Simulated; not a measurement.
**ZnPt3 under pressure**

The calculation used DFT PBEsol, scalar-relativistic, plane waves, PAW. Settings: 420 eV cutoff, 12×12×12 k-mesh, Gaussian smearing of 0.10 eV, no spin polarisation.

Starting point, cell and atoms relaxed:

```xyz
4
Lattice="3.8747 0.0000 0.0000 0.0000 3.8747 0.0000 0.0000 0.0000 3.8747" Properties=species:S:1:pos:R:3 pbc="T T T"
Zn    0.0000    0.0000    0.0000
Pt    0.0000    1.9373    1.9373
Pt    1.9373    0.0000    1.9373
Pt    1.9373    1.9373    0.0000
```

Cell and atoms are relaxed at each pressure within the symmetry of the start, at zero temperature, so transitions that lower the symmetry aren't seen. The k-mesh given is that at zero pressure and may differ at others. a, b and c are the lengths of the cell vectors above.

Spin–orbit coupling is left out, which can shift energies with elements as heavy as these.

```csv
P (GPa),V (Å³/atom),V/V0,a (Å),b (Å),c (Å)
-3,14.73,1.013,3.891,3.891,3.891
0,14.54,1.000,3.875,3.875,3.875
3,14.37,0.988,3.860,3.860,3.860
8,14.11,0.970,3.836,3.836,3.836
15,13.79,0.948,3.807,3.807,3.807
30,13.22,0.909,3.754,3.754,3.754
60,12.39,0.852,3.673,3.673,3.673
```

Task: What bulk modulus and pressure derivative fit these points?

Result: A third-order Birch–Murnaghan fit gives B0 = 246 GPa and B0' = 5.2.

Time and hardware: 7 of the runs behind this (inputs of 4 atoms) took 18 to 86 s of wall time each (median 20 s), on one thread of Arm Neoverse N1 or Intel Xeon 6975P-C (Granite Rapids). For example: PBEsol cell relaxation, 86 s. The hosts were shared, and the program was a development build.
